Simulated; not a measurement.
The system is SiO2 (Cristobalite).

```xyz
12
Lattice="4.9820 0.0000 0.0000 0.0000 4.9820 0.0000 0.0000 0.0000 6.9630" Properties=species:S:1:pos:R:3 pbc="T T T"
Si    3.9805    1.0015    5.2222
Si    3.4925    3.4925    3.4815
Si    1.0015    3.9805    1.7408
Si    1.4895    1.4895    0.0000
O     0.5155    1.1951    5.7227
O     1.2959    3.0065    0.5004
O     4.4665    3.7869    2.2412
O     3.6861    1.9755    3.9819
O     3.0065    1.2959    6.4626
O     3.7869    4.4665    4.7218
O     1.9755    3.6861    2.9811
O     1.1951    0.5155    1.2403
```

* Program: an electronic-structure code
* Task: relaxation of cell and atoms
* Functional: RPBE
* Dispersion: D4
* Potentials or basis: built-in PAW
* Cutoff: 420 eV (not typed: the program's choice for these potentials)
* k mesh: 6 × 6 × 4
* Occupations: fermi-dirac, width 0.05 eV
* Spin: no spin polarisation

At the start: volume 14.40 Å³/atom.

Problem. How do energy, volume and symmetry change on relaxing?

Solution. It ends after 10 steps and the volume is 13.18 Å³/atom (-8.5 %); space group P4_12_12 (No. 92, to 0.05 Å).

The path:
| step | energy change (eV) | largest force (eV/Å) | volume (Å³) |
| --- | --- | --- | --- |
| 1 | 0.0000 | 0.5189 | 172.82 |
| 2 | -0.0831 | 0.3586 | 174.79 |
| 3 | -0.1373 | 0.1055 | 176.73 |
| 4 | -0.1536 | 0.0859 | 175.22 |
| 5 | -0.2513 | 0.1660 | 158.65 |
| 6 | -0.2566 | 0.0231 | 160.39 |
| 7 | -0.2560 | 0.0007 | 160.68 |
| 8 | -0.2327 | 0.0007 | 160.68 |
| 9 | -0.2428 | 0.0029 | 158.20 |
| 10 | -0.2354 | 0.0029 | 158.20 |

Final structure:
```yaml
crystal:
  lattice:
    - [4.87427, 0.00000, 0.00000]
    - [0.00000, 4.87427, 0.00000]
    - [0.00000, 0.00000, 6.65868]
  atoms:
    - { symbol: Si, position: [0.81834, 0.18166, 0.75000] }
    - { symbol: Si, position: [0.68166, 0.68166, 0.50000] }
    - { symbol: Si, position: [0.18166, 0.81834, 0.25000] }
    - { symbol: Si, position: [0.31834, 0.31834, 0.00000] }
    - { symbol: O, position: [0.14140, 0.23083, 0.80200] }
    - { symbol: O, position: [0.26917, 0.64140, 0.05200] }
    - { symbol: O, position: [0.85860, 0.76917, 0.30200] }
    - { symbol: O, position: [0.73083, 0.35860, 0.55200] }
    - { symbol: O, position: [0.64140, 0.26917, 0.94800] }
    - { symbol: O, position: [0.76917, 0.85860, 0.69800] }
    - { symbol: O, position: [0.35860, 0.73083, 0.44800] }
    - { symbol: O, position: [0.23083, 0.14140, 0.19800] }
```

Caveat: the plane-wave basis is chosen anew once the cell has moved, so the energies of steps on either side of that aren't comparable; the pressure holds a Pulay correction of +0.5 GPa for the finite cutoff; the PAW data sets come from PBE, with cores solved anew for the run's functional, which leaves a small shift of forces and pressure.

Time and hardware: the RPBE+D4 cell relaxation behind this (12 atoms in its input) needed 71 s of wall time on 4 threads of Arm Neoverse V1, with a peak memory of 0.55 GiB. The command was `dft run input.yaml --threads 4 --pin off --max-ram 11264MiB --backend cpu --events-out ev --progress --plain --runs-dir out`. The host was shared, so the time is rough. The program was a development build.
